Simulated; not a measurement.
# ZrGeSe: strain energy, fitted

ZrGeSe, P4/nmm, a = 3.681 Å, c = 8.268 Å. The structure is a COD entry; whether it is the stable form wasn't checked. The program: PBEsol, PAW, 420 eV, Γ-centred 10×10×4 mesh on 6 atoms, Gaussian smearing 0.10 eV; no spin polarisation. Series: uniaxial strain along c, with a, b and atoms relaxed; x is the strain in per cent. y is the free energy over the unstrained cell, V0 = 18.668 Å³/atom.

```tsv
x (%)	y (meV/atom)
-4.5	?
-3.0	9.19
-1.5	2.12
0.0	0.00
1.5	1.69
3.0	6.01
4.5	12.04
```

Question: Fit y = c2 x² + c3 x³ to the other rows, turn c2 into a modulus, and predict the missing energy.

Answer: Least squares on the rows shown. y = 0.84864 x² − 0.056839 x³. In eV per unit strain² c2 is 8.486; this is Young's modulus along the axis (E = ½ Y V0 ε²): 2 × 8.486 × 160.2 / (18.668) = 146 GPa. At x = -4.5 the fit asked for gives 22.36 meV/atom. The run gave 22.12 meV/atom, so the fit is 0.24 meV/atom too high, 1.1 % of the span of the series, against an rms of 0.05 meV/atom on the fitted rows. The row lies outside the fitted range. With a term in x⁴ added, a fit to the same known rows predicts 22.75 meV/atom, further off still.

Wall time of the runs with 6 atoms in the input, where recorded: PBEsol single point, 23 s on one thread of Arm Neoverse V1; PBEsol cell relaxation (6 runs), 84 s to 2.5 min each on one thread of Arm Neoverse V2. The times give a sense of scale, and aren't a controlled comparison. The hosts were shared, and the program was a development build.
